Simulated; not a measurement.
Runs of the program on ScCd. Symmetry: Pm-3m, No. 221, cubic system. Conventional cell: a = 3.526 Å, b = 3.526 Å, c = 3.526 Å, α = 90.00°, β = 90.00°, γ = 90.00°. Cd (site symmetry m-3m) has 8 Sc at 3.05 Å as nearest neighbours. Sc (site symmetry m-3m) is surrounded by 8 Cd at 3.05 Å. The cell comes from a database or a generator and needn't be the stable form of this composition.

| level | gap on the mesh (eV) | pressure (GPa) | relaxed volume (Å³/atom) |
| --- | --- | --- | --- |
| PBE | none | 0.0 | 22.24 |
| PBE+D4 | none | 0.0 | 21.49 |
| PBE+D3(BJ) | none | 0.0 | 21.22 |
| PBE+D3(BJ)-ATM | none | 0.0 | (a) |

Alike in all rows: task relaxation of cell and atoms; potentials or basis built-in PAW; no spin polarisation; cell relaxed; k mesh 8 × 8 × 8; cutoff (eV) 420; smearing fermi-dirac 0.05 eV.

**Question.** Fill in the values left out.

**Answer.** (a) 21.37.

Caveats: the plane-wave basis is chosen anew once the cell has moved, so the energies of steps on either side of that aren't comparable; pairwise dispersion overbinds metals, which lowers pressure and volume (some runs).

A k mesh can miss the band edges, and the runs leave out spin-orbit coupling on Cd.

A gap of «none» marks a metal or a gap under the smearing width.

Run times: 4 timed runs behind this (inputs of 2 atoms) took 3.3 to 4 s of wall time each, on 2 threads of Arm Neoverse V2. Of these: PBE cell relaxation, 3.3 s; PBE+D4 cell relaxation, 3.5 s; PBE+D3(BJ) cell relaxation, 4 s. The times give a sense of scale, and aren't a controlled comparison. The hosts were shared, and the program was a development build.
